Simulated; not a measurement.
A plane-wave DFT run (scalar-relativistic PAW potentials unless the input names others): input and command.

```yaml
crystal:
  lattice:
    - [1.73219276, -9.0e-08, 0.00056472]
    - [-9.0e-08, 1.73219276, 0.00056472]
    - [0.86647182, 0.86647182, 1.17895336]
  atoms:
    - { symbol: Hf, position: [0.0, 0.0, 0.0] }
    - { symbol: "N", position: [0.5, 0.5, 0.0] }
basis:
  ecutwfc: 420
kpoints:
  mp_grid: { grid: [11, 11, 16] }
hamiltonian:
  xc: pbesol
scf:
  occupations: { method: gaussian, width: 0.1 }
  max_iter: 50
output:
  forces: true
  eigenvalues: true
  stress: true
```

```bash
dft run input.yaml --threads 2 --pin off --max-ram 5120MiB --backend cpu --events-out ev --progress --plain --runs-dir out
```

Abridged log:
```
Basis set: ecut = 420 eV, 63 PW (Γ), exchange–correlation on 24×24×24 points (8 copies of the dense FFT grid, shifted against one another)
Bands: 20, of which v1, the nominal top of the filled ones, is band 16 counted from 1 (15 counted from 0)
Symmetry: 4 space group operations
k-points: 534 of 1936
SCF iter   1: F=—  HF=-15699.243150 eV  |F-HF|=—  |Δ(HF+E_count)|=         —  Δρ=1.49e0  dr2=1.85e1  ethr=1.77e-3  ⟨swp⟩=1.0  Hψ=36846  notcnv=0
SCF iter   2: F=—  HF=-15702.846099 eV  |F-HF|=—  |Δ(HF+E_count)|=    3.60e0  Δρ=6.65e-1  dr2=3.58e0  ethr=1.77e-3  ⟨swp⟩=9.3  Hψ=57749  notcnv=0  defer=526
SCF iter   3: F=—  HF=-15709.169557 eV  |F-HF|=—  |Δ(HF+E_count)|=    6.32e0  Δρ=2.53e-1  dr2=8.68e-1  ethr=1.77e-3  ⟨swp⟩=7.7  Hψ=48373  notcnv=0  defer=360
SCF iter   4: F=—  HF=-15707.523409 eV  |F-HF|=—  |Δ(HF+E_count)|=    1.65e0  Δρ=4.29e-2  dr2=1.97e-2  ethr=1.77e-3  ⟨swp⟩=7.9  Hψ=44637  notcnv=0  defer=569
SCF iter   5: F=—  HF=-15707.524448 eV  |F-HF|=—  |Δ(HF+E_count)|=   1.04e-3  Δρ=1.61e-2  dr2=3.31e-3  ethr=6.37e-5  ⟨swp⟩=5.0  Hψ=36061  notcnv=0  defer=326
SCF iter   6: F=—  HF=-15707.522518 eV  |F-HF|=—  |Δ(HF+E_count)|=   1.93e-3  Δρ=5.02e-3  dr2=3.76e-4  ethr=1.07e-5  ⟨swp⟩=4.2  Hψ=30644  notcnv=0  defer=310
SCF iter   7: F=—  HF=-15707.522317 eV  |F-HF|=—  |Δ(HF+E_count)|=   2.02e-4  Δρ=1.08e-3  dr2=1.77e-5  ethr=1.21e-6  ⟨swp⟩=4.0  Hψ=25717  notcnv=0  defer=305
SCF iter   8: F=—  HF=-15707.522310 eV  |F-HF|=—  |Δ(HF+E_count)|=   6.57e-6  Δρ=1.40e-4  dr2=2.97e-7  ethr=5.72e-8  ⟨swp⟩=4.9  Hψ=31134  notcnv=0  defer=303
SCF iter   9: F=-15707.522310 eV  HF=-15707.522310 eV  |F-HF|=4.51e-10  |Δ(HF+E_count)|=   3.01e-7  Δρ=5.98e-6  dr2=3.10e-10  ethr=3.23e-10  ⟨swp⟩=22.6  Hψ=133935  notcnv=0
SCF 1 converged in 9 iterations: F = -15707.522310 eV  dr2 = 3.10e-10
SCF converged after 9 iterations
Free energy (F): -15707.522310 eV
Harris-Foulkes:  -15707.522310 eV  (|F-HF|=4.51e-10)
Internal energy: -15707.520409 eV  (E = F + TS)
E sigma→0 (E₀):  -15707.521360 eV
Entropy (-TS):   -0.001901 eV (-0.950 meV/atom)
Fermi energy:    150.691665 eV
--- Forces (eV/Å), atoms counted from 1 ---
  atom   1  Hf     0.00000000     0.00000000     0.00000000
  atom   2  N      0.00000000     0.00000000     0.00000000
--- Stress (GPa, compression-positive) ---
    23718.438217       8.848149      14.192914
        8.848149   23718.438217      14.192914
       14.192913      14.192913   24702.039185
  P = ⅓ Tr σ = 24046.3052 GPa (240463.052 kbar)
```

**Question.** The run was meant for a cell not far from equilibrium. What is wrong with this input?

**Answer.** The fault is a lattice far too small (lattice vectors times 0.529). Setting it back cures it. The run converged all the same, with an energy at zero smearing 136.3 eV/atom above the reference's, pressure 24046.31 GPa, largest force 0.000 eV/Å, no gap on the mesh, so convergence alone doesn't show that an input is right. A reference run of the cell with lattice vectors 3.2734 0.0000 0.0011; 0.0000 3.2734 0.0011; 1.6374 1.6374 2.2279 Å and the atoms in their places converged, and the end of its own relaxation has pressure -10.79 GPa, largest force 0.000 eV/Å, no gap on the mesh (its cell was held, or driven to that pressure on purpose).

Time: 3.7 s on 2 threads of Intel(R) Xeon(R) Platinum 8488C (Sapphire Rapids), with other jobs on the host, peak memory 0.4 GiB.